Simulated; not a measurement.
## YH₃O₃: 17O NMR of the central transition

Cell: a COD entry whose atoms were relaxed with PBE, the cell held.

Space group P6_3/m (No. 176); a = 6.2610, c = 3.5440 Å, γ = 120.00°.

```
site  Wyckoff  site symmetry       x       y       z
   Y       2c           -6..  0.3333  0.6667  0.2500
   H       6h            m..  0.2754  0.1351  0.2500
   O       6h            m..  0.3947  0.3103  0.2500
```

One atom of each set is listed.

The numbers come from a DFT calculation (PBE, plane waves and PAW (field gradients read without the response of the frozen cores, which leaves them typically 4 to 6 % off), scalar-relativistic, 420 eV cutoff, Γ-centred 5×5×7 k-points, Fermi–Dirac smearing 0.02 eV).

17O has I = 5/2 and Q = -25.58 mb (Pyykkö 2018); at 18.8 T its Larmor frequency is ν₀ = 108.6 MHz. Only the quadrupole interaction is simulated: positions count from each site's isotropic chemical shift, and J coupling is left out, as are shift anisotropy and dipolar coupling, which fast spinning averages.

Simulated pattern of one O site (fast magic-angle spinning, Gaussian broadening 0.3 kHz):

offset (kHz), height and a bar:
```
   -8.630          0 
   -8.372          1 
   -8.113          5 #
   -7.855          5 ##
   -7.597          5 ##
   -7.338          6 ##
   -7.080          6 ##
   -6.822          6 ##
   -6.564          6 ##
   -6.305          6 ##
   -6.047          7 ##
   -5.789          7 ##
   -5.530         11 ###
   -5.272         50 ###############
   -5.014         81 ########################
   -4.755         59 ##################
   -4.497         48 ##############
   -4.239         43 #############
   -3.980         40 ############
   -3.722         39 ############
   -3.464         38 ############
   -3.205         39 ############
   -2.947         40 ############
   -2.689         41 ############
   -2.430         43 #############
   -2.172         47 ##############
   -1.914         54 ################
   -1.655         69 #####################
   -1.397        100 ##############################
   -1.139         73 ######################
   -0.880         10 ###
   -0.622          0
```

Q: Which |C_Q| and η does the pattern imply?

A: The pattern spans 7.23 kHz before broadening and its centre of gravity is at -3.32 kHz, which fixes P_Q; the places of the horns and steps fix η. That gives P_Q = 7.75 MHz, |C_Q| = 7.74 MHz and η = 0.05. The sign of C_Q can't be read from the pattern.

At O V_zz points along its bond to H (within 3°).

The entry's hydrogen positions were far off; the other atoms hardly move on relaxation.

The relaxation (6 steps) took 23 s of wall time (23 s of CPU time) and 0.46 GiB at its peak, on 1 thread of Intel Xeon Platinum 8488C (Sapphire Rapids) (x86_64; 16 cores open to the job, memory cap 3.0 GiB, no GPU), a shared host with a load of 0.4 a core.
